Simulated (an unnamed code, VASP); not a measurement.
## One calculation of TiS, two programs

Contents of INCAR:

```
SYSTEM = TiS
ALGO = Normal ; EDIFF = 1E-7
ENCUT = 520 ; GGA = PE
ISIF = 2 ; ISMEAR = -1
LASPH = .TRUE. ; LCHARG = .FALSE.
LREAL = .FALSE. ; LWAVE = .FALSE.
NBANDS = 16 ; NELM = 80
PREC = Accurate ; SIGMA = 0.05
```

KPOINTS

```
k-points
0
G
  9 9 8
  0 0 0
```

File POSCAR:

```
TiS
1.0
    3.3312492219      0.0000000000      0.0000000000
   -1.6656246110      2.8849464525      0.0000000000
    0.0000000000      0.0000000000      3.2801577779
Ti S
1 1
Direct
    0.6666666667      0.3333333333      0.0000000000
    0.0000000000      0.0000000000      0.5000000000
```

Contents of input.yaml:

```yaml
crystal:
  lattice:
    - [3.3312492219, 0.0, 0.0]
    - [-1.665624611, 2.8849464525, 0.0]
    - [0.0, 0.0, 3.2801577779]
  atoms:
    - { symbol: Ti, position: [0.6666666667, 0.3333333333, 0.0] }
    - { symbol: S, position: [0.0, 0.0, 0.5] }
hamiltonian:
  xc: pbe
  pseudopotentials: { kind: paw }
kpoints:
  mp_grid: { grid: [9, 9, 8] }
scf:
  occupations: { method: fermi_dirac, width: 0.05 }
output:
  forces: true
  stress: true
  eigenvalues: true
  write_density: true
  write_potential: true
  elf: true
  volumetric_format: npy
```

Change from the starting cell: volume scaled by 1.06.

Alike in both runs: task single point; functional PBE; k mesh 9 × 9 × 8; occupations fermi-dirac, width 0.05 eV; no spin polarisation.

|  | VASP | unnamed code |
| --- | --- | --- |
| version | VASP 6.6.1 | unnamed code |
| potentials or method | VASP PAW PBE potentials, release 64 (Ti_sv, S) | unnamed-code PAW |
| plane-wave cutoff (eV) | 520 | 420 |
| valence electrons in the cell | 18 | 18 |

```tsv
	VASP	unnamed code	unnamed code less VASP
gap on the k mesh at the Fermi level (eV)	none	none	-
pressure (GPa)	-7.1	-7.1	-0.04
largest component of the traceless stress (GPa)	1.25	1.29	+0.039
```

A gap of «none» marks a metal or a gap that the smearing closes.

Time and hardware:

- unnamed code: 2.2 s of wall time on 1 thread of an Intel Xeon at 2.3 GHz, started by `dft run input.yaml --threads 1 --pin off --max-ram 3584MiB --backend cpu --events-out ev --progress --plain --runs-dir out`.

Each run was timed once on a host shared with other jobs, which can slow it. A time includes anything else that the run computed. The unnamed code was a development build.
